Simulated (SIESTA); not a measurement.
CuPt, 2 atoms in the cell. Symmetry: R-3m, No. 166, trigonal system. The conventional cell has a = 2.725 Å, b = 2.725 Å, c = 12.733 Å, α = 90.00°, β = 90.00°, γ = 120.00°. Pt (site symmetry -3m) has 6 Cu at 2.64 Å and 6 Pt at 2.72 Å as nearest neighbours. Around Cu (site symmetry -3m) lie 6 Pt at 2.64 Å and 6 Cu at 2.72 Å. The cell comes from a database or a generator and needn't be the stable form of this composition.

* Program: SIESTA 5.4.2
* Task: relaxation of cell and atoms
* Functional: PBEsol
* Potentials or basis: PseudoDojo 0.4 standard (PBEsol files)
* Basis: DZP (energy shift 0.003 Ry; two zetas on semicore shells)
* Grid cutoff: 1200 Ry
* Energy shift: 0.003 Ry
* k mesh: 8 × 8 × 8
* Occupations: fermi-dirac, width 0.05 eV
* Spin: no spin polarisation
* optimiser: Broyden
* force tolerance: 0.01 eV/Å
* stress tolerance (GPa): 0.05

Potentials or basis: PseudoDojo 0.4 standard (PBEsol files), DZP (energy shift 0.003 Ry; two zetas on semicore shells).

Run with:

```sh
$ siesta CuPt.fdf > CuPt.out 2>&1
```

Hardware: 1 thread of Intel(R) Xeon(R) Platinum 8488C (Sapphire Rapids), with other jobs on the host.

Question: Estimate the wall time of this run.

Answer: Wall time 19 min on 1 thread of Intel(R) Xeon(R) Platinum 8488C (Sapphire Rapids), on a shared host, peak memory 0.86 GiB. Counts: scf iterations 60, k points 296, bands 46, ion steps 8.
